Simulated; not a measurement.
## MgSe at 50 GPa: from Born charge to LO–TO splitting and polaron coupling

Level of theory: DFT PBE, scalar-relativistic, plane waves, PAW. Plane waves to 420 eV; Γ-centred k mesh 8×8×8; fixed occupations. No spin polarisation. Phonons by linear response, acoustic sum rule imposed.

The cell, relaxed at 50 GPa:
```xyz
2
Lattice="0.0000 2.5810 2.5810 2.5810 0.0000 2.5810 2.5810 2.5810 0.0000" Properties=species:S:1:pos:R:3 pbc="T T T"
Mg    0.0000    0.0000    0.0000
Se    1.2905    1.2905    1.2905
```

Other phases may be more stable at this pressure.

Linear response gives ν_TO = 477.9 cm⁻¹, Born charges ±1.607 e (positive on Mg) and ε∞ = 5.053. The primitive cell holds 34.386 Å³, and the masses are 24.305 and 78.971 amu.

Q: Find ν_LO and the static dielectric constant.

A: The long-wave field adds a restoring force: ω_LO² − ω_TO² = Z*²e²/(ε_vac ε∞ μV). In these units ν_LO² − ν_TO² = 4.92064×10⁷ Z*²/(μ V ε∞) cm⁻², with μ = m₁m₂/(m₁ + m₂) = 18.585 amu: 39323 cm⁻². So ν_LO = √(477.9² + 39323) = 517.4 cm⁻¹, and the run gives 517.4. Lyddane–Sachs–Teller then gives ε0 = ε∞ (ν_LO/ν_TO)² = 5.92, against 5.92 in the run (it forms both from the same three quantities, so the match checks the arithmetic only). Between ν_TO and ν_LO the dielectric function is negative and an undamped crystal reflects fully: a reststrahlen band from 19.3 to 20.9 μm.

Q: What do the Clausius–Mossotti polarisability and the Szigeti charge come to?

A: With the Lorentz local field, α = (3V/4π)(ε∞ − 1)/(ε∞ + 2) = 4.72 Å³ for the pair, and e_S = 3Z*/(ε∞ + 2) = 0.68 e. The Born charge includes the electrons' response to the dipole's own local field, and e_S takes that enhancement out. The Lorentz field assumes point-like polarisable ions, a poor picture once ε∞ is this large, since the electron clouds then overlap or are shared, so both numbers are formal here.

Q: How strongly does a slow electron couple to the LO mode?

A: For one isotropic parabolic band, Fröhlich's constant is α_F = (1/ε∞ − 1/ε0) √(m* Ry/ħω_LO), with Ry = 13.606 eV, ħω_LO = 64.2 meV and m* in free-electron masses: α_F = 0.0291 × 14.56 × √m* = 0.42 √m*. The band mass isn't part of this run; for m* = 0.1, 0.3 and 1 it gives 0.13, 0.23, 0.42. In weak coupling the polaron lies α_F ħω_LO below the band edge (15 meV at m* = 0.3) with a mass m*(1 + α_F/6); past α_F of about 5 or 6 that expansion fails. A semilocal functional's ε∞ tends to be too large, which taken alone lowers α_F.

This zinc-blende form isn't the usual stable structure of the compound at low pressure.

Cost: 1 run of about 1.7 core-minutes, on Arm Neoverse N1 (shared hosts).